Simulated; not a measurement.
Least gaps of 7 solids at two levels of theory, each on its r2SCAN cell, computed with a plane-wave code; one solid is withheld. Hybrids mostly run on coarser meshes. The set is drawn from solids with one anion, without Pb, Bi, Tl or Hg, whose band edges agree at both levels. No spin polarisation and no zero-point or thermal motion.

```
          solid  PBE (eV)  HSE06 (eV)  edges, PBE
 BaTiO3 (Pm-3m)      1.82        3.21       R → Γ
  BaTiO3 (Amm2)      2.29        3.74       T → Γ
 SrO (rocksalt)      3.32        4.79       Γ → X
ZrO2 (fluorite)      3.36        4.98       X → Γ
  ZrO2 (P2_1/c)      3.66        5.21      Γ → Y₂
HfO2 (fluorite)      3.80        5.41           X
```

(1) Fit a straight line y = a x + b, with x the PBE gap and y the HSE06 gap.

(2) Ga₂O₃ (corundum) has a PBE gap of 2.85 eV. Predict its HSE06 gap.

(3) Is the correction a rigid shift, or does it grow with the gap?

Answers

(1) n = 6, Σx = 18.250, Σy = 27.340, Σx² = 58.704, Σxy = 86.669. Then a = (nΣxy − ΣxΣy)/(nΣx² − (Σx)²) = 1.099 and b = (Σy − aΣx)/n = +1.214 eV. The standard error of a is 0.030, and the residuals are BaTiO₃ 0.00, BaTiO₃ +0.01, SrO -0.07, ZrO₂ +0.07, ZrO₂ -0.03, HfO₂ +0.02 eV.

(2) 1.099 × 2.85 + (1.214) = 4.35 eV; the run gives 4.62 eV. The miss, +0.27 eV, is larger than any residual of the fit (largest residual 0.07 eV).

(3) The slope, 1.099 ± 0.030, differs from one by more than twice its error, so the correction grows with the gap; a rigid shift would be +1.52 eV. The row-by-row corrections run from +1.39 to +1.62 eV.

No spin-orbit coupling is included; it can move band edges with weight on the heavy atoms by tenths of an eV.

The meshes of the hybrids are coarse, so their gaps aren't converged to the digits shown.

Timing: 35 timed runs behind this (inputs of 2 to 12 atoms) took 0.32 s to 4.7 min of wall time each (median 6.8 s), on 2 to 4 threads of various AMD EPYC, Arm Neoverse and Intel Xeon processors, plus one NVIDIA H100 GPU for 2 of the runs. For example: PBE band structure (7 runs), 0.32 to 16 s each on 2 to 4 threads; HSE06 single point (7 runs), 6.8 s to 4.7 min each on 2 to 4 threads, plus one NVIDIA H100 GPU for 2 of the runs. This isn't a like-for-like benchmark. The hosts were shared with other jobs. The program was a development build.
